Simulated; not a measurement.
**HfPbO3: relaxation of cell and atoms with BLYP+D3(BJ)**

The system is HfPbO3.

```
Pb Hf O
1.0
     4.15548    0.00000    0.00000
     0.00000    4.15548    0.00000
     0.00000    0.00000    4.15548
Pb Hf O
1 1 3
Direct
  0.00000 0.00000 0.00000
  0.50000 0.50000 0.50000
  0.50000 0.50000 0.00000
  0.50000 0.00000 0.50000
  0.00000 0.50000 0.50000
```

The cell comes from a database or a generator and needn't be the stable form of this composition.

```yaml
Program: an electronic-structure code
Task: relaxation of cell and atoms
Functional: BLYP
Dispersion: D3(BJ)
Potentials_or_basis: built-in PAW
Cutoff: "420 eV (not typed: the program's choice for these potentials)"
k_mesh: 7 × 7 × 7
Occupations: fermi-dirac, width 0.05 eV
Spin: no spin polarisation
```

```
Energy gained by relaxing : 0.0 meV/atom
Ionic steps               : 2
Pressure after relaxing   : 0.0 GPa
Band gap on the k mesh    : 2.79 eV, indirect (least direct gap 2.93 eV)
```

Final structure:
```
Pb Hf O
1.0
     4.15548    0.00000    0.00000
     0.00000    4.15548    0.00000
     0.00000    0.00000    4.15548
Pb Hf O
1 1 3
Direct
  0.00000 0.00000 0.00000
  0.50000 0.50000 0.50000
  0.50000 0.50000 0.00000
  0.50000 0.00000 0.50000
  0.00000 0.50000 0.50000
```

Levels at points of the mesh, in eV from the valence-band top:
```
           k point  band 25  band 26  band 27  band 28  band 29  band 30  band 31  band 32  band 33  band 34
(0.00, 0.00, 0.00)    -0.85    -0.85    -0.32    -0.32    -0.32     4.39     4.39     4.39     6.46     6.46
```

Wall time 4.6 s on 2 threads of Arm Neoverse V1 (shared host), peak memory 0.4 GiB.

Caveat: odd divisions of the mesh miss points on the zone boundary, where band edges often lie, so the gap on the mesh can be too wide; the plane-wave basis is chosen anew once the cell has moved, so the energies of steps on either side of that aren't comparable; the pressure holds a Pulay correction of +0.6 GPa for the finite cutoff; spin-orbit coupling is left out, which as a rule narrows the gap of such compounds by several tenths of an eV; the PAW data sets come from PBE, with cores solved anew for the run's functional, which leaves a small shift of forces and pressure. A k mesh can miss the band edges.
